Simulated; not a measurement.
SiP2O7: what each run costs

Cell: 20 atoms, space group P6_3/m, a = 4.713 Å, b = 4.713 Å, c = 11.997 Å, α = 90.00°, β = 90.00°, γ = 120.00°.

All runs are DFT with the program on 1 thread of Intel Xeon Platinum 8488C (Sapphire Rapids) (x86_64; 8 cores open to the job, memory cap 3.0 GiB, no GPU), a shared host.

(1) Rank the runs by wall time, shortest first.
A. relaxation of the ions, PBE, gradients read without the response of the cores, 420 eV, 6×6×2 k-points, smearing 0.02 eV
B. single point, PBE, gradients read without the response of the cores, 420 eV, 6×6×2 k-points, smearing 0.02 eV
C. single point at relaxed positions, r2SCAN, gradients read without the response of the cores, 500 eV, 6×6×2 k-points, smearing 0.02 eV

Answers

(1) B (17 s, 0.63 GiB), C (37 s, 1.1 GiB), A (57 s, 0.65 GiB).
